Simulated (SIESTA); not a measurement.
Here is a SIESTA 5.4.2 calculation.

Contents of YZn.fdf:

```
SystemName                      YZn
SystemLabel                     YZn
NumberOfSpecies                 2
NumberOfAtoms                   2
%block ChemicalSpeciesLabel
  1  39 Y
  2  30 Zn
%endblock ChemicalSpeciesLabel

UseStructFile                   true

%block kgrid.MonkhorstPack
    8   0   0  0.0
    0   8   0  0.0
    0   0   8  0.0
%endblock kgrid.MonkhorstPack
XC.Functional                   GGA
XC.Authors                      PBE
PAO.BasisSize                   DZP
PAO.EnergyShift                 0.002 Ry
Mesh.Cutoff                     800 Ry
OccupationFunction              FD
ElectronicTemperature           0.05 eV
MaxSCFIterations                120
SCF.MustConverge                false
SCF.Mixer.Method                Pulay
SCF.Mixer.Weight                0.25
SCF.Mixer.History               8
SCF.DM.Tolerance                5.0e-05
SCF.H.Tolerance                 1.0e-03 eV
WriteForces                     true
Charge.Mulliken                 end
%block PAO.Basis
  Y 5
  n=4 0 1
    3.797
  n=5 0 2
    9.500 0.000
  n=4 1 1
    4.458
  n=5 1 1
    9.500
  n=4 2 2
    8.826 0.000
%endblock PAO.Basis
```

YZn.STRUCT_IN

```
   3.5600000000     0.0000000000     0.0000000000
   0.0000000000     3.5600000000     0.0000000000
   0.0000000000     0.0000000000     3.5600000000
2
1  39    0.0013150000    -0.0096220000    -0.0065270000
2  30    0.4856380000     0.4952570000     0.4962200000
```

Potentials or basis: PseudoDojo 0.4 standard (PBE files), DZP (energy shift 0.002 Ry; radii capped at 9.5 bohr).

The run is started by

```bash
$ siesta YZn.fdf > YZn.out 2>&1
```

Predict the band gap on the k mesh.

none (metal or under the smearing width).

Predict the pressure.

-1.5 GPa.

What does it give for the largest force?

0.198 eV/Å.

Forces on the atoms (eV/Å):
```
Y   -0.185  0.064  0.035
Zn   0.184 -0.063 -0.035
```

Caveat: semicore shells carry a single zeta, which can move pressures by several GPa and volumes by a few percent; the valence orbitals were made in a potential fitted to the semicore shell under them, which widens gaps by tenths of an eV or more; the basis of atomic orbitals isn't converged, which shifts pressures, moduli and gaps.

The PBE single point behind this (2 atoms in its input) needed 92 s on one thread of Intel Xeon at 2.7 GHz. The host was shared, so the time is rough.
